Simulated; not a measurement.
Does relaxation matter for the field gradients of Sr₃Ti₂O₇?

Start: a COD entry, atoms as given.

Space group I4/mmm (No. 139); a = 3.8990, c = 20.4000 Å.

| site | Wyckoff | site symmetry | x | y | z |
| --- | --- | --- | --- | --- | --- |
| Sr1 | 2b | 4/mmm | 0.0000 | 0.0000 | 0.5000 |
| Sr2 | 4e | 4mm | 0.0000 | 0.0000 | 0.3150 |
| Ti | 4e | 4mm | 0.0000 | 0.0000 | 0.0950 |
| O6 | 2a | 4/mmm | 0.0000 | 0.0000 | 0.0000 |
| O7 | 4e | 4mm | 0.0000 | 0.0000 | 0.1900 |
| O9 | 8g | 2mm. | 0.0000 | 0.5000 | 0.0950 |

One atom of each set is listed; the run and its k-mesh use a cell of 12 atoms with edges of 10.57, 10.57, 10.57 Å.

Level of theory: DFT, PBE, plane waves and PAW, scalar-relativistic, 420 eV cutoff, Γ-centred 7×7×7 k-points, Fermi–Dirac smearing 0.02 eV.

The largest force at the start is 1.1 eV/Å. Relaxing the ions at fixed cell moves them by 0.085 Å at most (atom 8, O) and 0.045 Å rms. End positions:

Sr1 (0.0000, 0.0000, 0.5000)
Sr2 (0.0000, 0.0000, 0.3153)
Ti (0.0000, 0.0000, 0.0979)
O6 (0.0000, 0.0000, 0.0000)
O7 (0.0000, 0.0000, 0.1942)
O9 (0.0000, 0.5000, 0.0963)

| site | moved (Å) | first shell before | first shell after | V_zz before (10²¹ V/m²) | η before |
| --- | --- | --- | --- | --- | --- |
| Sr1 | 0.000 | 12 O at 2.75–2.76 Å | 12 O at 2.76–2.77 Å | 0.48 | 0.00 |
| Sr2 | 0.006 | 9 O at 2.55–2.76 Å | 9 O at 2.47–2.76 Å | -3.10 | 0.00 |
| Ti | 0.058 | 6 O at 1.94–1.95 Å | 6 O at 1.95–2.00 Å | -1.77 | 0.00 |
| O6 | 0.000 | 2 Ti at 1.94 Å, angle 180° | 2 Ti at 2.00 Å, angle 180° | 0.53 | 0.00 |
| O7 | 0.085 | 1 Ti at 1.94 Å | 1 Ti at 1.97 Å | -0.58 | 0.00 |
| O9 | 0.027 | 2 Ti at 1.95 Å, angle 180° | 2 Ti at 1.95 Å, angle 178° | 1.15 | 0.84 |

(1) How do the gradients change?

Results:

(1) 

```csv
site,V_zz after,η after,change of V_zz
Sr1,1.35,0.00,+0.87
Sr2,-4.60,0.00,-1.50
Ti,0.049,0.00,+1.82
O6,1.56,0.00,+1.03
O7,-0.59,0.00,-0.01
O9,1.22,0.51,+0.07
```

The largest change of V_zz is on Ti, from -1.77 to 0.049. In per cent, |V_zz| changes by +48 on Sr, +2 to +195 on O (all sites that start above 0.5, bar those whose gradient vanishes or changes sign or whose main axis turns by over 40°). Where |V_zz| stays above 0.1, η moves most on O9, from 0.84 to 0.51. V_zz changes sign on Ti (same axis).

Without spin–orbit coupling (the program notes it for Sr) the gradients can shift by some per cent, and by up to a factor of two, as the program warns.
Before: At this cell the principal stresses reach 6 GPa in size with PBE, which can matter for small gradients.

Run times: of two timed runs behind this (inputs of 12 atoms), the shorter needed 35 s of wall time and the longer 1.7 min, on one thread of Intel Xeon Platinum 8259CL (Skylake/Cascade Lake). Launch command: `dft run input.yaml --threads 1 --pin off --max-ram 2560MiB --backend cpu --events-out ev --progress --plain --runs-dir out`. The hosts were shared with other jobs. The program was a development build.
